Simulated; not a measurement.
## GaN under changes of volume

One of the cells (11.444 Å³/atom); the others are scaled copies at fixed shape and fractional positions:

```
CELL_PARAMETERS angstrom
0.00000 2.25350 2.25350
2.25350 0.00000 2.25350
2.25350 2.25350 0.00000
ATOMIC_POSITIONS crystal
Ga 0.00000 0.00000 0.00000
N 0.25000 0.25000 0.25000
```

The cell is a database's computed one.

- Program: an electronic-structure code
- Functional: r2SCAN
- Potentials or basis: all-electron LAPW, scalar-relativistic
- Cutoff: 422 eV (chosen from the basis error)
- Basis error allowed: 0.001 eV/atom
- k mesh: 10 × 10 × 10
- Occupations: fermi-dirac, width 0.05 eV
- Spin: no spin polarisation

```csv
volume (Å³/atom),energy over the lowest point (meV/atom),pressure (GPa),gap on the mesh (eV)
10.757,?,?,?
10.986,8.73,7.5,2.42
11.215,1.32,3.0,2.28
11.444,0.00,-1.1,2.15
11.673,4.15,-4.7,2.01
11.902,13.23,-8.0,1.88
12.131,26.73,-10.9,1.75
```

Task: What does the run at 10.757 Å³/atom give?

Result: Energy over the lowest point 22.92 meV/atom; pressure 12.5 GPa; gap on the mesh 2.56 eV.

Worked out: A Birch-Murnaghan fit of order 3 (a polynomial in V^(-2/3)) to the other rows has its minimum at 11.38 Å³/atom with B0 = V·E''(V) = 196 GPa and B' = 4.3. It gives 22.92 meV/atom at 10.757 Å³/atom, against the run's 22.92, and -dE/dV = 12.5 GPa, against 12.5. A straight line through the other rows of the gap, of slope -6.76 eV per unit of ln V (its deformation potential), extrapolates to 2.56 eV, against the run's 2.56.

Energies are extrapolated to zero smearing.

Spin-orbit coupling on Ga is left out.

Time and hardware: 7 timed runs behind this (r2SCAN single point; inputs of 2 atoms) took 32 s of wall time each, on one thread of Arm Neoverse N1. Launch command: `dft run input.yaml --threads 1 --pin off --max-ram 3072MiB --backend cpu --events-out ev --progress --plain --runs-dir out`. The hosts were shared with other jobs. The program was a development build.
